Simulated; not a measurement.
Relaxing CuNi3N

All numbers below come from an electronic-structure code, DFT PBE, scalar-relativistic, plane waves, PAW. Cutoff 420 eV, Γ-centred k mesh, Gaussian smearing, no spin polarisation in the final step.

The start is a database structure of CuNi3N, space group Pm-3m (No. 221).

```xyz
5
Lattice="3.7021 0.0000 0.0000 0.0000 3.7021 0.0000 0.0000 0.0000 3.7021" Properties=species:S:1:pos:R:3 pbc="T T T"
Cu    0.0000    0.0000    0.0000
Ni    0.0000    1.8511    1.8511
Ni    1.8511    1.8511    0.0000
Ni    1.8511    0.0000    1.8511
N     1.8511    1.8511    1.8511
```

Steps on the 6×6×6 mesh (5 atoms). 4 of 4 steps are shown, and the free energy counts from the last. Trial steps that were taken back and renewals of the plane-wave basis can be among the rows.

| step | ΔF (meV/atom) | V (Å³/atom) | P (GPa) |
| --- | --- | --- | --- |
| 1 | 5.9 | 10.15 | 6.41 |
| 2 | 2.0 | 10.29 | 3.33 |
| 3 | 0.6 | 10.44 | 0.17 |
| 4 | 0.0 | 10.44 | 0.22 |

A final relaxation ran on a 10×10×10 mesh. The relaxed crystal, Pm-3m (No. 221):

```cif
data_structure
_symmetry_space_group_name_H-M 'Pm-3m'
_symmetry_Int_Tables_number 221
_cell_length_a 3.7391
_cell_length_b 3.7391
_cell_length_c 3.7391
_cell_angle_alpha 90.000
_cell_angle_beta 90.000
_cell_angle_gamma 90.000
_cell_volume 52.28
loop_
_atom_site_label
_atom_site_type_symbol
_atom_site_symmetry_multiplicity
_atom_site_Wyckoff_symbol
_atom_site_fract_x
_atom_site_fract_y
_atom_site_fract_z
_atom_site_occupancy
Cu1 Cu 1 a 0.00000 0.00000 0.00000 1
Ni1 Ni 3 c 0.00000 0.50000 0.50000 1
N1 N 1 b 0.50000 0.50000 0.50000 1
```

```
Volume per atom          : 10.46 Å³
Density                  : 8.06 g/cm³
Energy over the elements : 0.01 eV/atom
Gap on the 10×10×10 mesh : 0 eV (a metal)
```

Energies over the elements count from the elements' standard structures at the same level (N₂ as a molecule), with no empirical corrections.

The final run used a 10×10×10 mesh on its 5-atom cell and 0.10 eV smearing. The k mesh leaves about 4 meV/atom of noise in metals.

A structure relaxed within its symmetry needn't be a true minimum.

Cost: 3 runs of about 0.96 core-minutes in all, on Arm Neoverse V2 (shared hosts).